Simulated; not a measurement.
Molecular dynamics on a 2×2×1 supercell (16 atoms) of CuTe (Pmmn), relaxed with r2SCAN+rVV10. Forces come from PBE in a plane-wave code: Langevin thermostat and barostat (NPT), 1300 K, steps of 2 fs. Classical nuclei, no spin polarisation; a few dozen steps show the first response, not equilibrium.

```yaml
crystal:
  lattice:
    - [6.2968501187, 0.0, 0.0]
    - [0.0, 7.9880778266, 0.0]
    - [0.0, 0.0, 7.1697918277]
  atoms:
    - { symbol: Cu, position: [0.0, 0.25, 0.4599832837] }
    - { symbol: Cu, position: [0.25, 0.0, 0.5400167163] }
    - { symbol: Te, position: [0.0, 0.0, 0.2295536635] }
    - { symbol: Te, position: [0.25, 0.25, 0.7704463365] }
    - { symbol: Cu, position: [0.0, 0.75, 0.4599832837] }
    - { symbol: Cu, position: [0.25, 0.5, 0.5400167163] }
    - { symbol: Te, position: [0.0, 0.5, 0.2295536635] }
    - { symbol: Te, position: [0.25, 0.75, 0.7704463365] }
    - { symbol: Cu, position: [0.5, 0.25, 0.4599832837] }
    - { symbol: Cu, position: [0.75, 0.0, 0.5400167163] }
    - { symbol: Te, position: [0.5, 0.0, 0.2295536635] }
    - { symbol: Te, position: [0.75, 0.25, 0.7704463365] }
    - { symbol: Cu, position: [0.5, 0.75, 0.4599832837] }
    - { symbol: Cu, position: [0.75, 0.5, 0.5400167163] }
    - { symbol: Te, position: [0.5, 0.5, 0.2295536635] }
    - { symbol: Te, position: [0.75, 0.75, 0.7704463365] }
kpoints:
  mp_grid: { grid: [2, 2, 2] }
hamiltonian:
  xc: pbe
scf:
  occupations: { method: fermi_dirac, width: 0.112 }
md:
  ensemble: npt_langevin
  temperature: 1300
  timestep: 2.0
  n_steps: 40
  initial_velocities: maxwell_boltzmann
  seed: 9183
```

Command: `dft run input.yaml --threads 4 --pin off --max-ram 3686MiB --backend cpu --events-out ev --progress --plain --runs-dir out`.

```
step  t (fs)  T (K)  free energy F from step 0 (meV/atom)  kinetic energy (meV/atom)  pressure (GPa)  volume (Å³/atom)  largest force (eV/Å)
   0       0   1219                                   0.0                      157.5            4.07             22.54                  0.03
   1       2   1164                                   0.4                      150.5            3.99             22.54                  0.15
   2       4   1113                                   1.4                      143.9            3.95             22.54                  0.29
   3       6   1175                                   3.1                      151.8            3.98             22.54                  0.43
   4       8   1226                                   5.5                      158.5            4.01             22.55                  0.58
   5      10   1185                                   8.6                      153.1            3.99             22.57                  0.72
   6      12   1226                                  12.2                      158.5            4.02             22.59                  0.86
   7      14   1219                                  16.1                      157.6            4.01             22.62                  0.98
   8      16   1100                                  20.1                      142.1            3.91             22.65                  1.08
   9      18   1080                                  24.1                      139.6            3.88             22.69                  1.16
  10      20   1115                                  28.2                      144.1            3.85             22.74                  1.25
  11      22   1125                                  32.3                      145.4            3.78             22.78                  1.31
  12      24   1150                                  36.4                      148.6            3.71             22.83                  1.38
  13      26   1069                                  40.1                      138.1            3.54             22.88                  1.47
  14      28    871                                  43.5                      112.6            3.27             22.93                  1.57
  15      30    876                                  46.6                      113.3            3.11             23.00                  1.64
  16      32    792                                  49.5                      102.4            2.90             23.06                  1.67
  17      34    736                                  52.2                       95.2            2.71             23.12                  1.69
  18      36    738                                  54.3                       95.4            2.54             23.19                  1.67
  19      38    710                                  55.7                       91.8            2.34             23.26                  1.61
  20      40    853                                  56.9                      110.3            2.22             23.33                  1.54
  21      42    867                                  57.7                      112.1            2.01             23.40                  1.45
  22      44    869                                  58.5                      112.3            1.79             23.47                  1.40
  23      46    869                                  59.0                      112.3            1.56             23.55                  1.41
  24      48    914                                  59.5                      118.1            1.35             23.63                  1.41
  25      50    947                                  60.1                      122.4            1.13             23.71                  1.42
  26      52    949                                  60.8                      122.7            0.93             23.78                  1.42
  27      54    982                                  61.3                      127.0            0.77             23.85                  1.42
  28      56   1014                                  62.1                      131.1            0.60             23.93                  1.43
  29      58    920                                  63.6                      118.9            0.36             24.01                  1.43
  30      60    959                                  65.3                      123.9            0.22             24.09                  1.43
  31      62    889                                  67.3                      115.0            0.04             24.17                  1.42
```

The temperature starts at 1219 K, is lowest at step 19 (710 K, 38 fs) and ends at 889 K. The thermostat hasn't had time to restore it. The atoms start on their lattice sites with kinetic energy alone, so much of it first passes into potential energy. The job's limit cut the run after 31 of 40 steps.

Positions (Å) and forces (eV/Å) at step 31:
```
cell (Å): 6.446 0.000 0.000; 0.000 8.177 0.000; 0.000 0.000 7.339
Cu  -0.035   1.863   3.505    -0.184   0.298   0.061
Cu   1.788   0.000   3.984     0.053   0.643  -0.429
Te  -0.022   0.030   1.655    -0.273   0.108   0.358
Te   1.667   2.190   5.581     0.230  -0.462  -0.320
Cu  -0.054   6.244   3.256    -0.018  -0.021   0.081
Cu   1.548   4.264   3.959    -0.043  -0.832  -0.321
Te   0.139   4.023   1.743    -0.182  -0.123  -0.070
Te   1.481   6.239   5.469    -0.227  -0.244   1.014
Cu   3.096   2.172   3.226    -0.021  -0.746   0.571
Cu   4.520  -0.048   3.792     0.302   0.309   0.247
Te   3.010  -0.103   1.590     0.469   0.178   0.523
Te   4.959   1.576   5.880    -0.203   0.675  -1.238
Cu   3.298   6.009   3.425     0.130  -0.184  -0.536
Cu   5.206   4.191   3.960    -0.457  -0.365   0.282
Te   3.368   3.960   1.588    -0.096   0.885   0.570
Te   4.645   6.149   5.714     0.520  -0.119  -0.793
```

Time and hardware: the PBE dynamics run behind this (16 atoms in its input) was stopped at its time limit after 7.6 min of wall time on 4 threads (processor not recorded). The program was a development build.
